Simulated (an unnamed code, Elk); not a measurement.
CuI: levels along high-symmetry lines

```
CELL_PARAMETERS angstrom
4.31000 0.00000 0.00000
-2.15500 3.73257 0.00000
0.00000 0.00000 7.09000
ATOMIC_POSITIONS crystal
Cu 0.33333 0.66667 0.00000
Cu 0.66667 0.33333 0.50000
I 0.33333 0.66667 0.38500
I 0.66667 0.33333 0.88500
```

Atoms are numbered in the order listed.

The cell is COD entry 9008867, as deposited and not checked against the literature; nothing was relaxed.

No spin–orbit coupling, which matters for the heavy atoms here.

Theory: DFT, PBE, all-electron APW+lo, Dirac cores, scalar-relativistic bands in Elk 11.2.3 with local patches.

Sampling and basis: a Γ-centred 9×9×5 k mesh, Fermi–Dirac smearing of 0.0544 eV, R·Kmax = 8 on the mean sphere radius, lmax = 10, no spin polarisation; the unnamed code's LAPW agrees with Elk's plain run of this crystal within 0.15 eV in the gap (where the two part, Elk's levels and gaps are left out).

Points in fractions of the reciprocal vectors of this cell: Γ (0, 0, 0), M (0.5, 0, 0), K (0.333, 0.333, 0), A (0, 0, 0.5), L (0.5, 0, 0.5), H (0.333, 0.333, 0.5). The path joins them by straight lines in the order Γ–M–K–Γ–A–L–H–A–L; legs that retrace an earlier one aren't tabulated. Energies are in eV from the top of the valence band.

Problem. Metal or insulator at this level of theory?

Solution. An insulator or semiconductor: gap 1.09 eV, direct at Γ.

Problem. Tabulate bands 30 to 37, counted from the lowest band of the run, along the path.

Solution. 
```json
{"k (1/Å)": "0.00", "point": "Γ", "band 30": "-0.60", "band 31": "-0.60", "band 32": "-0.16", "band 33": "0.00", "band 34": "0.00", "band 35": "1.09", "band 36": "1.87", "band 37": "4.85"}
{"k (1/Å)": "0.11", "point": "", "band 30": "-0.72", "band 31": "-0.64", "band 32": "-0.21", "band 33": "-0.17", "band 34": "-0.03", "band 35": "1.34", "band 36": "2.07", "band 37": "4.69"}
{"k (1/Å)": "0.22", "point": "", "band 30": "-0.99", "band 31": "-0.77", "band 32": "-0.54", "band 33": "-0.26", "band 34": "-0.13", "band 35": "1.82", "band 36": "2.50", "band 37": "4.45"}
{"k (1/Å)": "0.34", "point": "", "band 30": "-1.24", "band 31": "-0.93", "band 32": "-0.85", "band 33": "-0.38", "band 34": "-0.27", "band 35": "2.27", "band 36": "2.81", "band 37": "4.42"}
{"k (1/Å)": "0.45", "point": "", "band 30": "-1.44", "band 31": "-1.11", "band 32": "-1.10", "band 33": "-0.53", "band 34": "-0.43", "band 35": "2.59", "band 36": "2.84", "band 37": "4.53"}
{"k (1/Å)": "0.56", "point": "", "band 30": "-1.55", "band 31": "-1.34", "band 32": "-1.25", "band 33": "-0.69", "band 34": "-0.57", "band 35": "2.72", "band 36": "2.80", "band 37": "4.40"}
{"k (1/Å)": "0.67", "point": "", "band 30": "-1.55", "band 31": "-1.51", "band 32": "-1.36", "band 33": "-0.83", "band 34": "-0.69", "band 35": "2.67", "band 36": "2.83", "band 37": "4.21"}
{"k (1/Å)": "0.79", "point": "", "band 30": "-1.68", "band 31": "-1.50", "band 32": "-1.42", "band 33": "-0.90", "band 34": "-0.75", "band 35": "2.64", "band 36": "2.83", "band 37": "4.10"}
{"k (1/Å)": "0.84", "point": "M", "band 30": "-1.70", "band 31": "-1.50", "band 32": "-1.43", "band 33": "-0.92", "band 34": "-0.76", "band 35": "2.63", "band 36": "2.83", "band 37": "4.08"}
{"k (1/Å)": "0.90", "point": "", "band 30": "-1.69", "band 31": "-1.50", "band 32": "-1.42", "band 33": "-0.93", "band 34": "-0.77", "band 35": "2.69", "band 36": "2.88", "band 37": "4.08"}
{"k (1/Å)": "1.00", "point": "", "band 30": "-1.66", "band 31": "-1.50", "band 32": "-1.41", "band 33": "-1.01", "band 34": "-0.85", "band 35": "3.07", "band 36": "3.17", "band 37": "4.01"}
{"k (1/Å)": "1.11", "point": "", "band 30": "-1.60", "band 31": "-1.50", "band 32": "-1.38", "band 33": "-1.14", "band 34": "-0.95", "band 35": "3.53", "band 36": "3.69", "band 37": "3.91"}
{"k (1/Å)": "1.22", "point": "", "band 30": "-1.54", "band 31": "-1.51", "band 32": "-1.31", "band 33": "-1.24", "band 34": "-1.08", "band 35": "3.58", "band 36": "4.04", "band 37": "4.18"}
{"k (1/Å)": "1.33", "point": "K", "band 30": "-1.51", "band 31": "-1.51", "band 32": "-1.27", "band 33": "-1.22", "band 34": "-1.22", "band 35": "3.53", "band 36": "4.23", "band 37": "4.23"}
{"k (1/Å)": "1.44", "point": "", "band 30": "-1.55", "band 31": "-1.49", "band 32": "-1.36", "band 33": "-1.18", "band 34": "-1.10", "band 35": "3.60", "band 36": "4.02", "band 37": "4.27"}
{"k (1/Å)": "1.54", "point": "", "band 30": "-1.61", "band 31": "-1.45", "band 32": "-1.43", "band 33": "-1.05", "band 34": "-0.96", "band 35": "3.73", "band 36": "3.79", "band 37": "4.15"}
{"k (1/Å)": "1.65", "point": "", "band 30": "-1.59", "band 31": "-1.52", "band 32": "-1.36", "band 33": "-0.88", "band 34": "-0.80", "band 35": "3.42", "band 36": "3.93", "band 37": "4.10"}
{"k (1/Å)": "1.76", "point": "", "band 30": "-1.52", "band 31": "-1.40", "band 32": "-1.24", "band 33": "-0.69", "band 34": "-0.63", "band 35": "3.09", "band 36": "3.66", "band 37": "4.49"}
{"k (1/Å)": "1.87", "point": "", "band 30": "-1.38", "band 31": "-1.18", "band 32": "-1.06", "band 33": "-0.48", "band 34": "-0.48", "band 35": "2.71", "band 36": "3.34", "band 37": "4.30"}
{"k (1/Å)": "1.98", "point": "", "band 30": "-1.19", "band 31": "-0.97", "band 32": "-0.79", "band 33": "-0.35", "band 34": "-0.29", "band 35": "2.27", "band 36": "2.94", "band 37": "4.29"}
{"k (1/Å)": "2.08", "point": "", "band 30": "-0.96", "band 31": "-0.78", "band 32": "-0.50", "band 33": "-0.25", "band 34": "-0.13", "band 35": "1.79", "band 36": "2.48", "band 37": "4.45"}
{"k (1/Å)": "2.19", "point": "", "band 30": "-0.71", "band 31": "-0.64", "band 32": "-0.20", "band 33": "-0.16", "band 34": "-0.03", "band 35": "1.33", "band 36": "2.06", "band 37": "4.70"}
{"k (1/Å)": "2.30", "point": "Γ", "band 30": "-0.60", "band 31": "-0.60", "band 32": "-0.16", "band 33": "0.00", "band 34": "0.00", "band 35": "1.09", "band 36": "1.87", "band 37": "4.85"}
{"k (1/Å)": "2.40", "point": "", "band 30": "-0.58", "band 31": "-0.58", "band 32": "-0.32", "band 33": "-0.02", "band 34": "-0.02", "band 35": "1.30", "band 36": "1.89", "band 37": "4.86"}
{"k (1/Å)": "2.50", "point": "", "band 30": "-0.61", "band 31": "-0.54", "band 32": "-0.54", "band 33": "-0.08", "band 34": "-0.08", "band 35": "1.71", "band 36": "1.95", "band 37": "4.74"}
{"k (1/Å)": "2.59", "point": "", "band 30": "-0.88", "band 31": "-0.46", "band 32": "-0.46", "band 33": "-0.17", "band 34": "-0.17", "band 35": "2.05", "band 36": "2.06", "band 37": "4.73"}
{"k (1/Å)": "2.69", "point": "", "band 30": "-1.11", "band 31": "-0.37", "band 32": "-0.37", "band 33": "-0.27", "band 34": "-0.27", "band 35": "2.15", "band 36": "2.19", "band 37": "5.02"}
{"k (1/Å)": "2.74", "point": "A", "band 30": "-1.21", "band 31": "-0.32", "band 32": "-0.32", "band 33": "-0.32", "band 34": "-0.32", "band 35": "2.19", "band 36": "2.19", "band 37": "5.22"}
{"k (1/Å)": "2.80", "point": "", "band 30": "-1.21", "band 31": "-0.35", "band 32": "-0.35", "band 33": "-0.33", "band 34": "-0.33", "band 35": "2.24", "band 36": "2.24", "band 37": "5.05"}
{"k (1/Å)": "2.91", "point": "", "band 30": "-1.22", "band 31": "-0.57", "band 32": "-0.57", "band 33": "-0.41", "band 34": "-0.41", "band 35": "2.58", "band 36": "2.58", "band 37": "4.64"}
{"k (1/Å)": "3.02", "point": "", "band 30": "-1.23", "band 31": "-0.84", "band 32": "-0.84", "band 33": "-0.55", "band 34": "-0.55", "band 35": "2.96", "band 36": "2.96", "band 37": "4.38"}
{"k (1/Å)": "3.14", "point": "", "band 30": "-1.31", "band 31": "-1.02", "band 32": "-1.02", "band 33": "-0.71", "band 34": "-0.71", "band 35": "3.02", "band 36": "3.02", "band 37": "4.34"}
{"k (1/Å)": "3.25", "point": "", "band 30": "-1.45", "band 31": "-1.08", "band 32": "-1.08", "band 33": "-0.87", "band 34": "-0.87", "band 35": "2.87", "band 36": "2.87", "band 37": "4.26"}
{"k (1/Å)": "3.36", "point": "", "band 30": "-1.58", "band 31": "-1.09", "band 32": "-1.09", "band 33": "-1.00", "band 34": "-1.00", "band 35": "2.69", "band 36": "2.69", "band 37": "4.09"}
{"k (1/Å)": "3.47", "point": "", "band 30": "-1.67", "band 31": "-1.10", "band 32": "-1.10", "band 33": "-1.08", "band 34": "-1.08", "band 35": "2.57", "band 36": "2.57", "band 37": "3.95"}
{"k (1/Å)": "3.58", "point": "L", "band 30": "-1.72", "band 31": "-1.11", "band 32": "-1.11", "band 33": "-1.10", "band 34": "-1.10", "band 35": "2.53", "band 36": "2.53", "band 37": "3.90"}
{"k (1/Å)": "3.69", "point": "", "band 30": "-1.71", "band 31": "-1.20", "band 32": "-1.20", "band 33": "-1.06", "band 34": "-1.06", "band 35": "2.66", "band 36": "2.66", "band 37": "3.99"}
{"k (1/Å)": "3.80", "point": "", "band 30": "-1.68", "band 31": "-1.32", "band 32": "-1.32", "band 33": "-1.04", "band 34": "-1.04", "band 35": "2.93", "band 36": "2.93", "band 37": "4.32"}
{"k (1/Å)": "3.91", "point": "", "band 30": "-1.64", "band 31": "-1.42", "band 32": "-1.42", "band 33": "-1.03", "band 34": "-1.03", "band 35": "3.12", "band 36": "3.12", "band 37": "4.84"}
{"k (1/Å)": "4.02", "point": "", "band 30": "-1.60", "band 31": "-1.48", "band 32": "-1.48", "band 33": "-1.03", "band 34": "-1.03", "band 35": "3.20", "band 36": "3.20", "band 37": "5.15"}
{"k (1/Å)": "4.07", "point": "H", "band 30": "-1.59", "band 31": "-1.49", "band 32": "-1.49", "band 33": "-1.03", "band 34": "-1.03", "band 35": "3.21", "band 36": "3.21", "band 37": "5.16"}
{"k (1/Å)": "4.12", "point": "", "band 30": "-1.60", "band 31": "-1.48", "band 32": "-1.48", "band 33": "-1.03", "band 34": "-1.03", "band 35": "3.21", "band 36": "3.21", "band 37": "5.15"}
{"k (1/Å)": "4.23", "point": "", "band 30": "-1.63", "band 31": "-1.42", "band 32": "-1.42", "band 33": "-1.03", "band 34": "-1.03", "band 35": "3.20", "band 36": "3.20", "band 37": "5.05"}
{"k (1/Å)": "4.34", "point": "", "band 30": "-1.61", "band 31": "-1.34", "band 32": "-1.34", "band 33": "-1.02", "band 34": "-1.02", "band 35": "3.23", "band 36": "3.23", "band 37": "4.83"}
{"k (1/Å)": "4.45", "point": "", "band 30": "-1.53", "band 31": "-1.23", "band 32": "-1.23", "band 33": "-0.99", "band 34": "-0.99", "band 35": "3.30", "band 36": "3.30", "band 37": "4.60"}
{"k (1/Å)": "4.56", "point": "", "band 30": "-1.40", "band 31": "-1.12", "band 32": "-1.12", "band 33": "-0.90", "band 34": "-0.90", "band 35": "3.36", "band 36": "3.36", "band 37": "4.36"}
{"k (1/Å)": "4.66", "point": "", "band 30": "-1.28", "band 31": "-1.00", "band 32": "-1.00", "band 33": "-0.74", "band 34": "-0.74", "band 35": "3.31", "band 36": "3.31", "band 37": "4.22"}
{"k (1/Å)": "4.77", "point": "", "band 30": "-1.23", "band 31": "-0.81", "band 32": "-0.81", "band 33": "-0.55", "band 34": "-0.55", "band 35": "2.99", "band 36": "2.99", "band 37": "4.34"}
{"k (1/Å)": "4.88", "point": "", "band 30": "-1.22", "band 31": "-0.55", "band 32": "-0.55", "band 33": "-0.41", "band 34": "-0.41", "band 35": "2.56", "band 36": "2.56", "band 37": "4.66"}
{"k (1/Å)": "4.99", "point": "", "band 30": "-1.21", "band 31": "-0.35", "band 32": "-0.35", "band 33": "-0.33", "band 34": "-0.33", "band 35": "2.24", "band 36": "2.24", "band 37": "5.05"}
{"k (1/Å)": "5.04", "point": "A", "band 30": "-1.21", "band 31": "-0.32", "band 32": "-0.32", "band 33": "-0.32", "band 34": "-0.32", "band 35": "2.19", "band 36": "2.19", "band 37": "5.22"}
```

Problem. What is the character of the state at the top of the valence band on the path?

Solution. Cu d 58 %, I p 27 % inside the spheres, with 14 % between them (or in higher l).

Problem. What is the character of the state at the bottom of the conduction band on the path?

Solution. Cu s 24 %, I s 20 % inside the spheres, with 55 % between them (or in higher l).

Kohn–Sham gaps of semilocal functionals usually fall short of measured ones.

Wall times with 4 atoms in the input: unnamed code, 6.3 min on one thread (processor not recorded). Time covers all that its run computed. Some hosts were shared, so the times are rough. The unnamed code was a development build.
